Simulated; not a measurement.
The system is YN.

```
CELL_PARAMETERS angstrom
0.00000 2.64799 2.64799
2.64799 0.00000 2.64799
2.64799 2.64799 0.00000
ATOMIC_POSITIONS crystal
Y 0.00000 0.00000 0.00000
N 0.25000 0.25000 0.25000
```

The cell comes from a database or a generator and needn't be the stable form of this composition.

Base run:

```yaml
Program: an electronic-structure code
Functional: HSE06 form with a typed share of exact exchange
Potentials_or_basis: built-in PAW
Cutoff: "420 eV (not typed: the program's choice for these potentials)"
k_mesh: 5 × 5 × 5
Occupations: fermi-dirac, width 0.05 eV
Spin: no spin polarisation
```

Its results: band gap on the k mesh 3.04 eV, indirect (least direct gap 3.34 eV); pressure -2.4 GPa.

Q: The run is repeated on the same cell with these changes: share of exact exchange from 0.2 to 0.5. What comes out?

A: Band gap on the k mesh 4.37 eV, indirect (least direct gap 4.76 eV); pressure -4.3 GPa.

Caveats: odd divisions of the mesh miss points on the zone boundary, where band edges often lie, so the gap on the mesh can be too wide; the PAW data sets come from PBE, with cores solved anew for the run's functional, which leaves a small shift of forces and pressure; the thresholds are loose for stress.

A k mesh can miss the band edges.

Run times: of two timed runs behind this (inputs of 2 atoms), the shorter needed 16 s of wall time and the longer 23 s, on 2 threads of Intel Xeon at 2.7 GHz. Launch command: `dft run input.yaml --threads 2 --pin off --max-ram 5632MiB --backend cpu --events-out ev --progress --plain --runs-dir out`. The hosts were shared, and the program was a development build.
